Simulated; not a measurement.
Fe:

```xyz
1
Lattice="-1.4430 1.4430 1.4430 1.4430 -1.4430 1.4430 1.4430 1.4430 -1.4430" Properties=species:S:1:pos:R:3 pbc="T T T"
Fe    0.0000    0.0000    0.0000
```

Base run:

| Property | Result |
| --- | --- |
| Program | unnamed code |
| Functional | PBEsol |
| Potentials or basis | built-in PAW |
| Cutoff | 420 eV (not typed: the program's choice for these potentials) |
| k mesh | 11 × 11 × 11 |
| Occupations | fermi-dirac, width 0.05 eV |
| Spin | collinear spin, ferromagnetic start |
| Starting moments | [3.0] μB |
| Fixed moment | 3 μB |

Its results: pressure 0.9 GPa; site moments Fe +2.95 μB.

Task: After a change of settings the same cell gave: pressure -32.5 GPa; site moments Fe +0.85 μB. Which change was it?
A. k mesh from 11 × 11 × 11 to 13 × 13 × 13; fixed moment from 3 μB to none
B. fixed moment from 3 μB to 6 μB; moments at the start from [3.0] to [6.0]
C. fixed moment from 3 μB to 4.5 μB; moments at the start from [3.0] to [4.5]
D. fixed moment from 3 μB to 0.8 μB; moments at the start from [3.0] to [0.8]

Result: D.

Caveats: the total moment is fixed, so each spin has its own Fermi level; the PAW data sets come from PBE, with cores solved anew for the run's functional, which leaves a small shift of forces and pressure; the thresholds are loose for stress; the pressure on the cell as given is tens of GPa (some runs).

Timing: 8 timed runs behind this (PBEsol single point) took 0.96 to 2.3 s of wall time each (median 1.1 s), on 2 threads of Arm Neoverse V1. Launch command: `dft run input.yaml --threads 2 --pin off --max-ram 5632MiB --backend cpu --events-out ev --progress --plain --runs-dir out`. The hosts were shared with other jobs. The program was a development build.
